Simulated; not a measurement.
What does this script print? It uses the Python package of the program (0.2.0).

The script reads `POSCAR`:
```text
MgV2O5
1.0
   1.86240100   -5.09764700    0.00000000
   1.86240100    5.09764700    0.00000000
   0.00000000    0.00000000   11.21048800
Mg V O
2 4 10
Direct
   0.10858500    0.89141500    0.25000000
   0.89141500    0.10858500    0.75000000
   0.79896800    0.20103200    0.09788600
   0.20103200    0.79896800    0.90211400
   0.20103200    0.79896800    0.59788600
   0.79896800    0.20103200    0.40211400
   0.30395700    0.69604300    0.75000000
   0.69604300    0.30395700    0.25000000
   0.76443100    0.23556900    0.57739400
   0.23556900    0.76443100    0.42260600
   0.23556900    0.76443100    0.07739400
   0.76443100    0.23556900    0.92260600
   0.95887000    0.04113000    0.12787700
   0.04113000    0.95887000    0.87212300
   0.95887000    0.04113000    0.37212300
   0.04113000    0.95887000    0.62787700
```

`convert_mgv2o5.py`:
```python
"""Chain to YAML and back, for MgV2O5."""

from pathlib import Path

import dft as az
from ase.io import read

XC = "LDA"
KMESH = (8, 8, 3)
OCCUPATIONS = "methfessel_paxton"

atoms = read("POSCAR", format="vasp")
cell = az.Crystal.from_ase(atoms).moments(V=2.0)

job = (
    cell.calculation()
    .pseudopotentials("paw", source="dft")
    .functional(XC)
    .spin("collinear")
    .kpoints(*KMESH, center="gamma")
    .occupations(OCCUPATIONS)
    .elastic("clamped_ion")
)
Path("written.yaml").write_text(job.to_yaml())
back = az.Calculation.from_yaml("written.yaml")
print(back.to_python())
print("same input:", back.to_yaml() == job.to_yaml())
```

`python convert_mgv2o5.py` gives:
```text
(
    az.Lattice.of(((1.862401, -5.097647, 0.0), (1.862401, 5.097647, 0.0), (0.0, 0.0, 11.210488)))
    .atom("Mg", (0.10858500000000003, 0.891415, 0.25))
    .atom("Mg", (0.891415, 0.10858500000000003, 0.75))
    .atom("V", (0.798968, 0.20103199999999993, 0.09788599999999999))
    .atom("V", (0.201032, 0.798968, 0.9021140000000001))
    .atom("V", (0.201032, 0.798968, 0.597886))
    .atom("V", (0.798968, 0.20103199999999993, 0.402114))
    .atom("O", (0.30395700000000003, 0.696043, 0.75))
    .atom("O", (0.696043, 0.303957, 0.25))
    .atom("O", (0.764431, 0.23556900000000003, 0.577394))
    .atom("O", (0.235569, 0.764431, 0.42260600000000004))
    .atom("O", (0.235569, 0.764431, 0.077394))
    .atom("O", (0.764431, 0.23556900000000003, 0.922606))
    .atom("O", (0.95887, 0.04113, 0.127877))
    .atom("O", (0.04113, 0.95887, 0.872123))
    .atom("O", (0.95887, 0.04113, 0.372123))
    .atom("O", (0.04113, 0.95887, 0.627877))
    .moments({"V": 2.0})
    .calculation()
    .kpoints(8, 8, 3, shift=(0.0, 0.0, 0.0))
    .functional("lda")
    .pseudopotentials(kind="paw", source="dft")
    .spin("collinear")
    .occupations(method="methfessel_paxton")
    .elastic(mode="clamped_ion")
)

same input: True
```

File `written.yaml` afterwards:
```yaml
crystal:
  lattice:
    - [1.862401, -5.097647, 0.0]
    - [1.862401, 5.097647, 0.0]
    - [0.0, 0.0, 11.210488]
  atoms:
    - { symbol: Mg, position: [0.10858500000000003, 0.891415, 0.25] }
    - { symbol: Mg, position: [0.891415, 0.10858500000000003, 0.75] }
    - { symbol: V, position: [0.798968, 0.20103199999999993, 0.09788599999999999] }
    - { symbol: V, position: [0.201032, 0.798968, 0.9021140000000001] }
    - { symbol: V, position: [0.201032, 0.798968, 0.597886] }
    - { symbol: V, position: [0.798968, 0.20103199999999993, 0.402114] }
    - { symbol: O, position: [0.30395700000000003, 0.696043, 0.75] }
    - { symbol: O, position: [0.696043, 0.303957, 0.25] }
    - { symbol: O, position: [0.764431, 0.23556900000000003, 0.577394] }
    - { symbol: O, position: [0.235569, 0.764431, 0.42260600000000004] }
    - { symbol: O, position: [0.235569, 0.764431, 0.077394] }
    - { symbol: O, position: [0.764431, 0.23556900000000003, 0.922606] }
    - { symbol: O, position: [0.95887, 0.04113, 0.127877] }
    - { symbol: O, position: [0.04113, 0.95887, 0.872123] }
    - { symbol: O, position: [0.95887, 0.04113, 0.372123] }
    - { symbol: O, position: [0.04113, 0.95887, 0.627877] }
kpoints:
  mp_grid:
    grid: [8, 8, 3]
    shift: [0.0, 0.0, 0.0]
hamiltonian:
  xc: lda
  pseudopotentials:
    kind: paw
    source: dft
magnetization:
  spin_polarized: true
  per_species:
    V: 2.0
scf:
  occupations:
    method: methfessel_paxton
elastic:
  mode: clamped_ion
```

The input is only written out: it wasn't run, and its settings aren't tested. The structure comes from a database and needn't be a stable phase.

Time and hardware: the run behind this (16 atoms in its input) took 0.7 s (wall time) on one thread of Arm Neoverse V2. The host was shared with other jobs. The program was a development build.
